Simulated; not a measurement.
YIn$_{3}$ under pressure: fit and missing row

YIn$_{3}$, Pm-3m, a = 4.565 Å. The structure is a COD entry; whether it is the stable form wasn't checked. The program: PBEsol, PAW, 420 eV, Γ-centred 10×10×10 mesh on 4 atoms, Gaussian smearing 0.10 eV; no spin polarisation. Cell and atoms are relaxed at each pressure, and no other structure is tried, so the rows at high pressure may lie past a change of phase.

| V (Å³/atom) | P (GPa) |
| --- | --- |
| ? | 60.01 |
| 18.319 | 30.01 |
| 20.211 | 14.98 |
| 21.504 | 7.99 |
| 22.774 | 2.98 |
| 23.781 | -0.03 |
| 25.095 | -3.02 |

Take V0 = 23.781 Å³/atom, count pressures from its P0 = -0.03 GPa, fit the third-order Birch–Murnaghan form to the other rows, and predict the missing volume.

With the Eulerian strain f = ½[(V0/V)^(2/3) − 1] and y = (P − P0)/[3f(1 + 2f)^(5/2)], the form is the line y = B0 + 1.5 B0 (B0′ − 4) f. Rows (f, y): 0.09501, 68.2; 0.05727, 66.6; 0.03470, 65.1; 0.01463, 63.8; -0.01761, 61.9. Means f = 0.03680, y = 65.120; Σ(Δf)² = 0.007264, ΣΔfΔy = 0.4141; the slope is their ratio. y = 63.02 + 57.01 f GPa, so B0 = 63.0 GPa and B0′ = 4 + 2 × (57.01)/(3 × 63.02) = 4.60. P = 60.01 GPa is met at f = 0.14709 (y = 71.41), so V = V0 (1 + 2f)^(−3/2) = 16.152 Å³/atom. The run gave 16.174 Å³/atom, so the fit is 0.022 Å³/atom too low, 0.25 % of the span of the series, against an rms of 0.007 Å³/atom on the fitted rows. The row lies outside the fitted range. A fourth-order term fitted to the same rows gives P = 58.72 GPa at this row's volume (the line 59.61, the run 60.01), no gain.

Run times: 7 of the runs behind this (inputs of 4 atoms) needed 15 to 38 s of wall time each (median 18 s), on one thread of Arm Neoverse V1 or Intel Xeon 6975P-C (Granite Rapids). Of these: PBEsol cell relaxation, 38 s. Launch command: `dft run input.yaml --threads 1 --pin off --max-ram 2560MiB --backend cpu --events-out ev --progress --plain --runs-dir out`. The hosts were shared, so the times are rough. The program was a development build.
